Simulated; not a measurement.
The system is La3AlN.

```
La Al N
1.0
     5.09752    0.00000    0.00000
     0.00000    5.09752    0.00000
     0.00000    0.00000    5.09752
La Al N
3 1 1
Direct
  0.50000 0.00000 0.50000
  0.00000 0.50000 0.50000
  0.50000 0.50000 0.00000
  0.00000 0.00000 0.00000
  0.50000 0.50000 0.50000
```

The cell comes from a database or a generator and needn't be the stable form of this composition.

- Program: an electronic-structure code
- Task: relaxation of cell and atoms
- Functional: PBE
- Dispersion: D3(BJ)-ATM
- Potentials or basis: built-in PAW
- Cutoff: 420 eV (not typed: the program's choice for these potentials)
- k mesh: 5 × 5 × 5
- Occupations: fermi-dirac, width 0.05 eV
- Spin: no spin polarisation

At the start: volume 26.49 Å³/atom.

Problem. Where does the relaxation end?

Solution. It ends after 4 steps and the volume is 25.76 Å³/atom (-2.8 %); space group Pm-3m (No. 221, to 0.05 Å).

The path:
```tsv
step	energy change (eV)	largest force (eV/Å)	volume (Å³)
1	0.0000	0.0000	132.46
2	-0.0229	0.0000	128.96
3	-0.0230	0.0000	128.81
4	-0.0215	0.0000	128.81
```

Final structure:
```yaml
crystal:
  lattice:
    - [5.05035, 0.00000, 0.00000]
    - [0.00000, 5.05035, 0.00000]
    - [0.00000, 0.00000, 5.05035]
  atoms:
    - { symbol: La, position: [0.50000, 0.00000, 0.50000] }
    - { symbol: La, position: [0.00000, 0.50000, 0.50000] }
    - { symbol: La, position: [0.50000, 0.50000, 0.00000] }
    - { symbol: Al, position: [0.00000, 0.00000, 0.00000] }
    - { symbol: N, position: [0.50000, 0.50000, 0.50000] }
```

Caveat: the plane-wave basis is chosen anew once the cell has moved, so the energies of steps on either side of that aren't comparable; pairwise dispersion overbinds metals, which lowers pressure and volume.

The run behind this (5 atoms in its input) took 17 s of wall time on 2 threads of AMD EPYC 7571, with a peak memory of 0.49 GiB. Launch command: `dft run input.yaml --threads 2 --pin off --max-ram 5632MiB --backend cpu --events-out ev --progress --plain --runs-dir out`. The host was shared with other jobs. The program was a development build.
